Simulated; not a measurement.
The system is HfB2.

```
CELL_PARAMETERS angstrom
3.14000 0.00000 0.00000
-1.57000 2.71932 0.00000
0.00000 0.00000 3.48000
ATOMIC_POSITIONS crystal
Hf 0.00000 0.00000 0.00000
B 0.66667 0.33333 0.50000
B 0.33333 0.66667 0.50000
```

Base run:

```yaml
Program: an electronic-structure code
Functional: LDA
Potentials_or_basis: all-electron LAPW, scalar-relativistic
Cutoff: 263 eV
Density_cutoff: 1053 eV
Basis_error_allowed: 0.002 eV/atom
k_mesh: 10 × 10 × 8
Occupations: fermi-dirac, width 0.05 eV
Spin: no spin polarisation
```

Its results: pressure -10.1 GPa.

Problem. After a change of settings the same cell gave: pressure -4.3 GPa. Which change was it?
A. functional from LDA to PBEsol
B. functional from LDA to PBE; basis error allowed from 0.002 eV/atom to 0.001 eV/atom
C. functional from LDA to r2SCAN
D. functional from LDA to PBE

Solution. A.

PBEsol binds less tightly than LDA, so the same cell stands under more pressure.

Not every run made on this cell is shown here.

Run times: 9 timed runs behind this (inputs of 3 atoms) took 4.2 to 12 s of wall time each (median 7.9 s), on 2 threads of various AMD EPYC, Arm Neoverse and Intel Xeon processors. The hosts were shared with other jobs. The program was a development build.
